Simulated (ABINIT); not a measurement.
Crystal: BaO.

```
CELL_PARAMETERS angstrom
0.00000 2.75000 2.75000
2.75000 0.00000 2.75000
2.75000 2.75000 0.00000
ATOMIC_POSITIONS crystal
Ba 0.00000 0.00000 0.00000
O 0.50000 0.50000 0.50000
```

Base run:

| Quantity | Value |
| --- | --- |
| Program | ABINIT 10.8.3 (patched build) |
| Functional | PBE |
| Potentials or basis | PseudoDojo NC SR PBE v0.4.1 standard |
| Cutoff | 952 eV |
| k mesh | 6 × 6 × 6 |
| Occupations | fermi-dirac, width 0.05 eV |
| Spin | no spin polarisation |

Its results: band gap on the k mesh 1.94 eV, direct.

Q: The run is repeated on the same cell with these changes: functional from PBE to PBE0; occupations from fermi-dirac, width 0.05 eV to fixed. What comes out?

A: Band gap on the k mesh 3.91 eV, direct.

Caveats: this release of the barium file is off; spin-orbit coupling is left out, which moves the levels of the heavy elements.

A k mesh can miss the band edges.

Wall time of the runs with 2 atoms in the input: PBE single point, 5.7 s on 4 MPI ranks; PBE0 single point, 37 min on 8 MPI ranks. They ran on Arm Neoverse V2. This isn't a like-for-like benchmark. The hosts were shared with other jobs.
